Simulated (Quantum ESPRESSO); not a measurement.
# TiSi (Amm2) in Quantum ESPRESSO: single point with PBEsol

Aim: the single point of TiSi with PBEsol.

All numbers are computed with Quantum ESPRESSO 7.5; they aren't measurements. Logs are shortened: lines on timing, memory, paths and dates and some standing lists are left out, and cuts for length are marked.

## 1. The structure

It takes space group Amm2 (No. 38, orthorhombic). Conventional cell: a = 3.799 Å, b = 3.613 Å, c = 4.279 Å, α = 90.00°, β = 90.00°, γ = 90.00°. Around Ti (site symmetry mm2) lie 8 Si at 2.62 to 2.90 Å and 4 Ti at 2.80 Å. Si (site symmetry mm2) has 8 Ti at 2.62 to 2.90 Å and 4 Si at 2.80 Å as nearest neighbours.

The cell comes from a database or a generator and needn't be the stable form of this composition.

## 2. Single point, PBEsol

The input, scf.in:

```
&CONTROL
  calculation = 'scf'
  prefix = 'pwscf'
  outdir = './tmp'
  pseudo_dir = './pseudo'
/
&SYSTEM
  ibrav = 0
  nat = 2
  ntyp = 2
  ecutwfc = 84
  nbnd = 14
  occupations = 'smearing'
  smearing = 'fd'
  degauss = 0.00367493
  force_symmorphic = .true.
/
&ELECTRONS
  conv_thr = 4d-10
  electron_maxstep = 120
  mixing_beta = 0.5
/
ATOMIC_SPECIES
Ti    47.8670 Ti.upf
Si    28.0850 Si.upf
CELL_PARAMETERS angstrom
   3.7989490000    0.0000000000    0.0000000000
   0.0000000000    1.8066970000    2.1394810000
   0.0000000000   -1.8066970000    2.1394810000
ATOMIC_POSITIONS angstrom
Ti     0.0000000000    0.0000000000    0.1918515402
Si     1.8994745000    0.0000000000    2.3819441028
K_POINTS automatic
12 14 14 0 0 0
```

The input, nscf.in:

```
&CONTROL
  calculation = 'nscf'
  prefix = 'pwscf'
  outdir = './tmp'
  pseudo_dir = './pseudo'
/
&SYSTEM
  ibrav = 0
  nat = 2
  ntyp = 2
  ecutwfc = 84
  nbnd = 33
  occupations = 'smearing'
  smearing = 'fd'
  degauss = 0.00367493
  force_symmorphic = .true.
/
&ELECTRONS
  conv_thr = 1d-08
  diago_full_acc = .true.
  diago_thr_init = 1d-06
/
ATOMIC_SPECIES
Ti    47.8670 Ti.upf
Si    28.0850 Si.upf
CELL_PARAMETERS angstrom
   3.7989490000    0.0000000000    0.0000000000
   0.0000000000    1.8066970000    2.1394810000
   0.0000000000   -1.8066970000    2.1394810000
ATOMIC_POSITIONS angstrom
Ti     0.0000000000    0.0000000000    0.1918515402
Si     1.8994745000    0.0000000000    2.3819441028
K_POINTS automatic
12 14 14 0 0 0
```

Potentials or basis: PseudoDojo 0.4.1 SR PBEsol standard.

On the command line:

```bash
OMP_NUM_THREADS=1 pw.x -in scf.in > scf.out
OMP_NUM_THREADS=1 pw.x -in nscf.in > nscf.out
```

scf.out:

```text
This program is part of the open-source Quantum ESPRESSO suite
     for quantum simulation of materials; please cite
[... 9 lines left out ...]
     --------------------
     sticks:   dense  smooth     PW     G-vecs:    dense   smooth      PW
     Sum        1011    1011    311                20605    20605    3489

     Using Slab Decomposition

     bravais-lattice index     =            0
     lattice parameter (alat)  =       7.1790  a.u.
     unit-cell volume          =     198.1909 (a.u.)^3
     number of atoms/cell      =            2
     number of atomic types    =            2
     number of electrons       =        16.00
     number of Kohn-Sham states=           14
     kinetic-energy cutoff     =      84.0000  Ry
     charge density cutoff     =     336.0000  Ry
     scf convergence threshold =      4.0E-10
     mixing beta               =       0.5000
     number of iterations used =            8  plain     mixing
     Exchange-correlation= PBESOL
                           (   1   4  10   8   0   0   0)

     celldm(1)=   7.178973  celldm(2)=   0.000000  celldm(3)=   0.000000
     celldm(4)=   0.000000  celldm(5)=   0.000000  celldm(6)=   0.000000

     crystal axes: (cart. coord. in units of alat)
               a(1) = (   1.000000   0.000000   0.000000 )
               a(2) = (   0.000000   0.475578   0.563177 )
               a(3) = (   0.000000  -0.475578   0.563177 )

     reciprocal axes: (cart. coord. in units 2 pi/alat)
               b(1) = (  1.000000  0.000000 -0.000000 )
               b(2) = ( -0.000000  1.051352  0.887820 )
               b(3) = (  0.000000 -1.051352  0.887820 )

     PseudoPot. # 1 for Ti read from file:
     Ti.upf
     Pseudo is Norm-conserving + core correction, Zval = 12.0
     Generated using ONCVPSP code by D. R. Hamann
     Using radial grid of 1586 points,  6 beta functions with:
                l(1) =   0
                l(2) =   0
                l(3) =   1
                l(4) =   1
                l(5) =   2
                l(6) =   2

     PseudoPot. # 2 for Si read from file:
     Si.upf
     Pseudo is Norm-conserving + core correction, Zval =  4.0
     Generated using ONCVPSP code by D. R. Hamann
     Using radial grid of 1510 points,  6 beta functions with:
                l(1) =   0
                l(2) =   0
                l(3) =   1
                l(4) =   1
                l(5) =   2
                l(6) =   2

     atomic species   valence    mass     pseudopotential
     Ti               12.00    47.86700     Ti( 1.00)
     Si                4.00    28.08500     Si( 1.00)

      4 Sym. Ops. (no inversion) found

   Cartesian axes

     site n.     atom                  positions (alat units)
         1        Ti     tau(   1) = (   0.0000000   0.0000000   0.0505012  )
         2        Si     tau(   2) = (   0.5000000   0.0000000   0.6270008  )

     number of k points=   399  Fermi-Dirac smearing, width (Ry)=  0.0037

     Number of k-points >= 100: set verbosity='high' to print them.

     Dense  grid:    20605 G-vectors     FFT dimensions: (  45,  32,  32)

     Initial potential from superposition of free atoms

     starting charge      15.9979, renormalised to      16.0000
     Starting wfcs are   14 randomized atomic wfcs

     Self-consistent Calculation

     iteration #  1     ecut=    84.00 Ry     beta= 0.50
     Davidson diagonalization with overlap
     ethr =  1.00E-02,  avg # of iterations =  4.1

     Threshold (ethr) on eigenvalues was too large:
     Diagonalizing with lowered threshold

     Davidson diagonalization with overlap
     ethr =  2.12E-04,  avg # of iterations =  3.1

     total energy              =    -127.15025364 Ry
     estimated scf accuracy    <       0.03792454 Ry

     iteration #  2     ecut=    84.00 Ry     beta= 0.50
     Davidson diagonalization with overlap
     ethr =  2.37E-04,  avg # of iterations =  2.1

     total energy              =    -127.15370752 Ry
     estimated scf accuracy    <       0.00449662 Ry

     iteration #  3     ecut=    84.00 Ry     beta= 0.50
     Davidson diagonalization with overlap
     ethr =  2.81E-05,  avg # of iterations =  2.9

     total energy              =    -127.15420153 Ry
     estimated scf accuracy    <       0.00378813 Ry

     iteration #  4     ecut=    84.00 Ry     beta= 0.50
     Davidson diagonalization with overlap
     ethr =  2.37E-05,  avg # of iterations =  1.4

     total energy              =    -127.15479906 Ry
     estimated scf accuracy    <       0.00018513 Ry

     iteration #  5     ecut=    84.00 Ry     beta= 0.50
     Davidson diagonalization with overlap
     ethr =  1.16E-06,  avg # of iterations =  2.5

     total energy              =    -127.15481208 Ry
     estimated scf accuracy    <       0.00000198 Ry

     iteration #  6     ecut=    84.00 Ry     beta= 0.50
     Davidson diagonalization with overlap
     ethr =  1.24E-08,  avg # of iterations =  3.2

     total energy              =    -127.15481282 Ry
     estimated scf accuracy    <       0.00000014 Ry

     iteration #  7     ecut=    84.00 Ry     beta= 0.50
     Davidson diagonalization with overlap
     ethr =  8.58E-10,  avg # of iterations =  2.1

     total energy              =    -127.15481285 Ry
     estimated scf accuracy    <          5.4E-09 Ry

     iteration #  8     ecut=    84.00 Ry     beta= 0.50
     Davidson diagonalization with overlap
     ethr =  3.39E-11,  avg # of iterations =  2.5

     End of self-consistent calculation

     Number of k-points >= 100: set verbosity='high' to print the bands.

     the Fermi energy is    13.1762 ev

!    total energy              =    -127.15481285 Ry
     estimated scf accuracy    <          2.6E-10 Ry
     smearing contrib. (-TS)   =      -0.00071229 Ry
     internal energy E=F+TS    =    -127.15410056 Ry

     The total energy is F=E-TS. E is the sum of the following terms:
     one-electron contribution =     -46.57137214 Ry
     hartree contribution      =      29.93628530 Ry
     xc contribution           =     -20.53045553 Ry
     ewald contribution        =     -89.98855820 Ry

     convergence has been achieved in   8 iterations

=------------------------------------------------------------------------------=
   JOB DONE.
=------------------------------------------------------------------------------=
```

Run time: 4.2 min. Hardware: 1 thread of Arm Neoverse V2, shared host; peak memory 0.26 GiB.

What came out:

| Item | Value |
| --- | --- |
| Band gap on the k mesh, mean-field level | none (metal or under the smearing width) |

Levels at points of the mesh, in eV from the Fermi level:
```tsv
k point	band 6	band 7	band 8	band 9	band 10	band 11
(0.00, 0.00, 0.00)	-2.35	-1.56	-1.03	1.67	2.38	2.84
(0.00, 0.00, -0.50)	-6.25	-2.78	-0.84	1.73	2.33	4.28
(0.00, -0.50, -0.50)	-3.78	-1.32	-1.26	-0.83	-0.22	2.95
(-0.50, 0.00, 0.00)	-6.42	-0.73	0.60	0.64	1.75	2.93
(-0.50, 0.00, -0.50)	-4.70	-2.56	-1.69	1.44	1.82	1.89
(-0.50, -0.50, -0.50)	-3.77	-3.22	-3.16	2.15	2.49	2.80
```
